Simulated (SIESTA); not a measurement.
Crystal: SnGeN2.

```xyz
8
Lattice="-2.8516 3.9019 2.5748 2.8516 -3.9019 2.5748 2.8516 3.9019 -2.5748" Properties=species:S:1:pos:R:3 pbc="T T T"
Sn    1.4258   -0.9245    3.5999
Sn    1.4258    4.8264    1.0251
Ge    1.4258    2.8720   -1.2757
Ge    1.4258    1.0299    1.2992
N     0.0000    0.0000    2.0785
N     2.8516    0.0000    2.0785
N     1.4258    2.7639    2.0343
N     1.4258    1.1380   -0.5405
```

The cell comes from a database or a generator and needn't be the stable form of this composition.

| Item | Value |
| --- | --- |
| Program | SIESTA 5.4.2 |
| Task | single point |
| Functional | PBEsol |
| Potentials or basis | PseudoDojo 0.4 standard (PBEsol files) |
| Basis | DZP (energy shift 0.003 Ry; two zetas on semicore shells) |
| Grid cutoff | 800 Ry |
| Energy shift | 0.003 Ry |
| k mesh | 7 × 7 × 7 |
| Occupations | fermi-dirac, width 0.05 eV |
| Spin | no spin polarisation |

On this cell: pressure -0.9 GPa; largest force 0.467 eV/Å; band gap on the k mesh 0.74 eV, indirect (least direct gap 1.62 eV).

The same run follows on a disturbed copy (atoms moved at random, drawn with an rms of 0.05 Å):

```
Sn Ge N
1.0
    -2.85161    3.90189    2.57482
     2.85161   -3.90189    2.57482
     2.85161    3.90189   -2.57482
Sn Ge N
2 2 4
Cartesian
  1.4656 -0.9080 3.5843
  1.3928 4.8028 1.0595
  1.4422 2.8677 -1.2339
  1.4710 0.9817 1.2881
  0.0312 -0.0284 2.1144
  2.8270 -0.0420 2.0155
  1.4992 2.7515 2.0443
  1.4051 1.1411 -0.4803
```

Problem. What does the disturbed cell give?

Solution. The energy moves by +25.9 meV/atom; pressure 0.5 GPa; largest force 1.834 eV/Å; band gap on the k mesh 0.78 eV, indirect (least direct gap 1.56 eV).

Forces on the atoms (eV/Å):
```
Sn  -0.342 -0.849  0.767
Sn   0.402  0.348  0.068
Ge   0.330 -0.368 -0.938
Ge  -0.867  1.095  0.985
N   -0.248  0.271  0.001
N    0.817 -0.144  0.764
N   -0.075 -0.330  0.186
N   -0.019 -0.024 -1.834
```

Stress tensor (GPa, compression positive):
```
-0.99 -0.76  0.59
-0.76  0.03 -1.56
 0.59 -1.56  2.41
```

Caveats: spin-orbit coupling is left out, which moves the levels of the heavy elements; an odd mesh through Γ misses points on the zone boundary, where band edges often lie; the basis of atomic orbitals isn't converged, which shifts pressures, moduli and gaps.

Run times: of two timed runs behind this (PBEsol single point; inputs of 8 atoms), the shorter needed 6.4 min of wall time and the longer 7.1 min, on one thread of Intel Xeon Platinum 8375C (Ice Lake). Launch command: `siesta SnGeN2.fdf > SnGeN2.out 2>&1`. The hosts were shared with other jobs.
